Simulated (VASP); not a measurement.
A run of VASP 6.6.1 is set up as follows.

POSCAR

```
ZrPbO3
1.0
    4.2089330000      0.0000000000      0.0000000000
    0.0000000000      4.2089330000      0.0000000000
    0.0000000000      0.0000000000      4.2089330000
Pb Zr O
1 1 3
Direct
    0.5000000000      0.5000000000      0.5000000000
    0.0000000000      0.0000000000      0.0000000000
    0.0000000000      0.5000000000      0.0000000000
    0.0000000000      0.0000000000      0.5000000000
    0.5000000000      0.0000000000      0.0000000000
```

File INCAR.step1:

```
PREC = Accurate
ENCUT = 600
EDIFF = 1E-8
ISMEAR = 0
SIGMA = 0.02
LREAL = False
LASPH = True
NELM = 60
ALGO = Normal
ISIF = 3
LWAVE = False
LCHARG = False
GGA = PS
IBRION = 2
NSW = 40
EDIFFG = -0.002
KPAR = 4
```

Contents of INCAR.step2:

```
PREC = Accurate
ENCUT = 600
EDIFF = 1E-8
ISMEAR = 0
SIGMA = 0.02
LREAL = False
LASPH = True
NELM = 60
ALGO = Normal
ISIF = 2
LWAVE = False
LCHARG = False
GGA = PS
IBRION = 8
NSW = 1
LEPSILON = True
KPAR = 4
```

The input KPOINTS:

```
Automatic mesh
0
Gamma
  6 6 6
```

Potentials or basis: VASP PAW PBE potentials, release 64 (Pb_d, Zr_sv, O).

Run with:

```bash
$ cat potpaw_PBE.64/Pb_d/POTCAR potpaw_PBE.64/Zr_sv/POTCAR potpaw_PBE.64/O/POTCAR > POTCAR
$ cp INCAR.step1 INCAR
$ mpirun -np 4 vasp_std > vasp.out
$ cp CONTCAR POSCAR
$ cp INCAR.step2 INCAR
$ mpirun -np 4 vasp_std > vasp.out
```

Problem. Estimate the electronic dielectric tensor (diagonal).

Solution. 7.00.

Problem. What does it give for the Born charges (mean of the diagonal)?

Solution. Pb +3.92; Zr +5.93; O -3.28 e.

Problem. Predict the relaxed cell.

Solution. a = 4.142 Å, b = 4.142 Å, c = 4.142 Å, α = 90.00°, β = 90.00°, γ = 90.00°.

Step by step:
| step | energy change (eV) | largest force (eV/Å) | pressure (GPa) | volume (Å³) |
| --- | --- | --- | --- | --- |
| 1 | 0.0000 | 0.0000 | -7.35 | 74.56 |
| 2 | 0.0242 | 0.0000 | 10.00 | 67.42 |
| 3 | -0.0839 | 0.0000 | -0.08 | 71.09 |
| 4 | -0.0839 | 0.0000 | 0.08 | 71.02 |
| 5 | -0.0839 | 0.0000 | -0.08 | 71.09 |
| 6 | -0.0839 | 0.0000 | 0.00 | 71.06 |

Caveat: some modes are imaginary; the PAW data sets were made with another functional, which shifts forces and pressure a little. Spin-orbit coupling is left out, which matters for the levels of Pb.

Cost: the PBEsol phonon run behind this took 12 min (wall time) on 4 MPI ranks of Intel Xeon Platinum 8488C (Sapphire Rapids). The host was shared, so the time is rough.
